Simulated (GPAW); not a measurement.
Here is a GPAW 26.7.0 calculation.

File run.py:

```python
from ase import Atoms
from ase.dft.bandgap import bandgap
from ase.io import write
from ase.units import GPa
from gpaw import GPAW, PW

atoms = Atoms(['Zr', 'S'],
              cell=[[0.0, 2.625, 2.625],
                    [2.625, 0.0, 2.625],
                    [2.625, 2.625, 0.0]],
              scaled_positions=[[0.0, 0.0, 0.0],
                                [0.5, 0.5, 0.5]],
              pbc=True)

calc = GPAW(mode=PW(600),
            xc='PBE',
            kpts={'size': (9, 9, 9), 'gamma': True},
            occupations={'name': 'fermi-dirac', 'width': 0.05},
            nbands=19,
            convergence={'density': 1e-05, 'energy': 1e-05},
            maxiter=150,
            txt='gpaw.txt')
atoms.calc = calc
energy = atoms.get_potential_energy()
forces = atoms.get_forces()
stress = atoms.get_stress()
calc.write('gs.gpw')
write('result.traj', atoms)
print(f'Energy: {energy:.6f} eV')
print('Forces (eV/A):')
print(forces.round(4))
print('Stress (GPa):', (stress / GPa).round(3))
print('Fermi level:', round(calc.get_fermi_level(), 4), 'eV')
print(f'Gap: {bandgap(calc)[0]:.4f} eV, direct: {bandgap(calc, direct=True)[0]:.4f} eV')
```

Potentials or basis: GPAW PAW data sets (gpaw-data 1.2.1), pw.

Launch:

```console
$ OMP_NUM_THREADS=1 python run.py
```

**Question.** What does it give for the band gap on the k mesh?

**Answer.** None (metal or under the smearing width).

**Question.** Estimate the pressure.

**Answer.** -2.3 GPa.

Time and hardware: a run of the PBE single point behind this (2 atoms in its input) took 9.3 s (wall time) on one thread of Intel Xeon 6975P-C (Granite Rapids). The host was shared with other jobs.
